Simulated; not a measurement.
**Li interstitial in BeSe**

Level of theory: DFT PBEsol, scalar-relativistic, plane waves, PAW. (420 eV cutoff, 2×2×2 k-mesh, shifted by half a step, Gaussian smearing of 0.01 eV, collinear spin in charge 0 alone)

Host crystal, relaxed:

```
Be Se
1.0
     0.00000    2.56436    2.56436
     2.56436    0.00000    2.56436
     2.56436    2.56436    0.00000
Be Se
1 1
Direct
  0.00000 0.00000 0.00000
  0.25000 0.25000 0.25000
```

Supercell of 32 atoms, rows in host cell vectors: -1 -1 -1; 3 -1 -1; -1 -1 3. Atoms relax at the host's cell, keeping the symmetry that the supercell leaves at the site. The cell is small, so energies carry finite-size errors of tenths of an eV. The host's Kohn–Sham gap is 2.47 eV. Atoms are taken from and returned to the elements' standard states. Charged cells are corrected for image charges with the computed static dielectric tensor (mean 7.7) and aligned with the host's potential at far atoms (alignment terms reach 0.09 eV; the program doubts the alignment in some charges, where it is up to 0.09 eV). No band-filling term is added, and the Fermi level counts from the host's valence band top.

Defect: Li interstitial set at (0.500, 0.500, 0.500) of the host cell. Before relaxation its nearest neighbours are 4 Se at 2.22 Å, 6 Be at 2.56 Å.

```json
{"charge": "+1", "E_f at the valence band top (eV)": "-0.96", "over the neutral state (eV)": "-2.47", "moment (μB)": "0.00", "largest move (Å)": "0.09", "atoms near the site": "4 Se at 2.29 Å, 6 Be at 2.62 Å"}
{"charge": "0", "E_f at the valence band top (eV)": "1.51", "over the neutral state (eV)": "0.00", "moment (μB)": "0.50", "largest move (Å)": "0.09", "atoms near the site": "4 Se at 2.30 Å, 6 Be at 2.62 Å"}
```

Among the charges computed the stable one is +1 at the valence band top and stays so across the gap. In charge 0 the extra carrier would gain by moving to a band edge of the host, so it isn't bound in the gap. In charge 0 the cell has partly filled bands: a level of the defect may be part filled, the carrier may sit in the host's bands, or levels may cross between the k points, so transitions that involve it are doubtful. Other sites of the defect weren't tried. Fractional moments come from partly filled bands of the small cell.

Time and hardware: 6 of the runs behind this took 2.1 to 93 s of wall time each (median 8.4 s), on 1 to 4 threads of Arm Neoverse V1 (where recorded). For example: PBEsol single point (32 atoms), 10 s on 4 threads; PBEsol relaxation (2 runs, 33 atoms), 22 to 93 s each on 4 threads. Launch command of the longest: `dft run input.yaml --threads 4 --pin off --max-ram 6144MiB --backend cpu --events-out ev --progress --plain --runs-dir out`. Each time covers all that its run computed. Some machines were shared with other jobs. The program was a development build.
